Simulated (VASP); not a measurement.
**TiO under changes of volume**

One of the cells (10.529 Å³/atom); the others are scaled copies at fixed shape and fractional positions:

```xyz
6
Lattice="5.0221 0.0000 0.0000 -2.5111 4.3493 0.0000 0.0000 0.0000 2.8923" Properties=species:S:1:pos:R:3 pbc="T T T"
Ti    0.0000    0.0000    0.0000
Ti    0.0000    2.8995    1.4462
Ti    2.5111    1.4498    1.4462
O    -0.9905    1.7155    0.0000
O     1.9809    0.0000    0.0000
O     1.5206    2.6338    0.0000
```

The cell comes from a database or a generator and needn't be the stable form of this composition.

* Program: VASP 6.6.1
* Functional: PBE
* Potentials or basis: VASP PAW PBE potentials, release 64 (Ti_sv, O)
* Cutoff: 520 eV
* k mesh: 6 × 6 × 9
* Occupations: fermi-dirac, width 0.05 eV
* Spin: no spin polarisation

```csv
volume (Å³/atom),energy over the lowest point (meV/atom),pressure (GPa),largest force (eV/Å)
9.704,?,?,?
9.910,23.22,13.6,0.131
10.117,9.02,8.1,0.062
10.529,0.00,-1.2,0.063
10.736,3.89,-5.2,0.119
10.942,12.66,-8.8,0.172
```

**Question.** What does the run at 9.704 Å³/atom give?

**Answer.** Energy over the lowest point 44.85 meV/atom; pressure 19.6 GPa; largest force 0.205 eV/Å.

Worked out: A Birch-Murnaghan fit of order 3 (a polynomial in V^(-2/3)) to the other rows has its minimum at 10.48 Å³/atom with B0 = V·E''(V) = 218 GPa and B' = 4.2 at fixed shape and positions, which overstates the stiffness. It gives 44.70 meV/atom at 9.704 Å³/atom, against the run's 44.85, and -dE/dV = 19.8 GPa, against 19.6.

Energies are extrapolated to zero smearing.

Timing: 6 timed runs behind this (PBE equation of state; inputs of 6 atoms) took 63 s to 1.7 min of wall time each (median 93 s), on one MPI rank of Intel Xeon Platinum 8488C (Sapphire Rapids). Launch command: `mpirun -np 1 vasp_std > vasp.out`. The hosts were shared, so the times are rough.
